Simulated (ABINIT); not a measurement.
The system is TaF3.

```xyz
4
Lattice="3.9012 0.0000 0.0000 0.0000 3.9012 0.0000 0.0000 0.0000 3.9012" Properties=species:S:1:pos:R:3 pbc="T T T"
Ta    0.0000    0.0000    0.0000
F     0.0000    0.0000    1.9506
F     0.0000    1.9506    0.0000
F     1.9506    0.0000    0.0000
```

```yaml
Program: ABINIT 10.8.3 (patched build)
Task: single point
Functional: PBE
Potentials_or_basis: JTH PAW PBE v2.0
Cutoff: 626 eV
k_mesh: 7 × 7 × 7
Occupations: fermi-dirac, width 0.05 eV
Spin: no spin polarisation
```

On this cell: pressure 25.1 GPa; largest force zero by symmetry; band gap on the k mesh none (metal or under the smearing width).

The same run follows on a disturbed copy (atoms moved at random, drawn with an rms of 0.05 Å):

```
Ta F
1.0
     3.90120    0.00000    0.00000
     0.00000    3.90120    0.00000
     0.00000    0.00000    3.90120
Ta F
1 3
Direct
  0.98840 0.99287 0.99852
  0.99815 0.98916 0.50636
  0.99607 0.50675 0.00910
  0.49141 0.98483 0.00771
```

Task: What changes?

Result: The energy (extrapolated to zero smearing) moves by +21.2 meV/atom; pressure 25.7 GPa; largest force 2.360 eV/Å; band gap on the k mesh none (metal or under the smearing width).

Forces on the atoms (eV/Å):
```
Ta   0.612  1.857  1.322
F   -0.112  0.065 -1.114
F   -0.093 -2.046 -0.111
F   -0.408  0.125 -0.097
```

Stress tensor (GPa, compression positive):
```
25.24 -0.06 -0.20
-0.06 26.41 -0.15
-0.20 -0.15 25.59
```

Caveats: the atomic spheres overlap; so large a pressure means that the cell lies far from this level's equilibrium, or that cutoff or potentials fall short (some runs).

Time and hardware: of two timed runs behind this (PBE single point; inputs of 4 atoms), the shorter took 53 s of wall time and the longer 4.7 min, on one thread of Arm Neoverse V2. Launch command: `abinit run.abi > log 2>&1`. The hosts were shared, so the times are rough.
